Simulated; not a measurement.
Crystal: Zr2CN.

```
Zr N C
1.0
     1.64498    0.94973    5.37262
    -1.64498    0.94973    5.37262
     0.00000   -1.89946    5.37262
Zr N C
2 1 1
Cartesian
  0.0000 0.0000 4.0445
  0.0000 0.0000 12.0734
  0.0000 0.0000 8.0589
  0.0000 0.0000 0.0000
```

The cell comes from a database or a generator and needn't be the stable form of this composition.

Base run:

- Program: an electronic-structure code
- Functional: PBEsol
- Potentials or basis: all-electron LAPW, non-relativistic
- Cutoff: 252 eV
- Density cutoff: 1010 eV
- Basis error allowed: 0.002 eV/atom
- k mesh: 9 × 9 × 9
- Occupations: fermi-dirac, width 0.05 eV
- Spin: no spin polarisation

Its results: pressure -4.3 GPa; largest force 0.173 eV/Å.

Problem. The run is repeated on the same cell with these changes: potentials or basis from all-electron LAPW, non-relativistic to all-electron LAPW, inner shells corrected to Dirac's equation. What comes out?

Solution. Pressure -5.8 GPa; largest force 0.088 eV/Å.

Caveats: relativity is left out, which matters for the heavier elements (some runs).

Not every run made on this cell is shown here.

Cost: of two timed runs behind this (PBEsol band structure; inputs of 4 atoms), the shorter took 29 s of wall time and the longer 31 s, on 2 threads of Arm Neoverse V2. The hosts were shared, so the times are rough. The program was a development build.
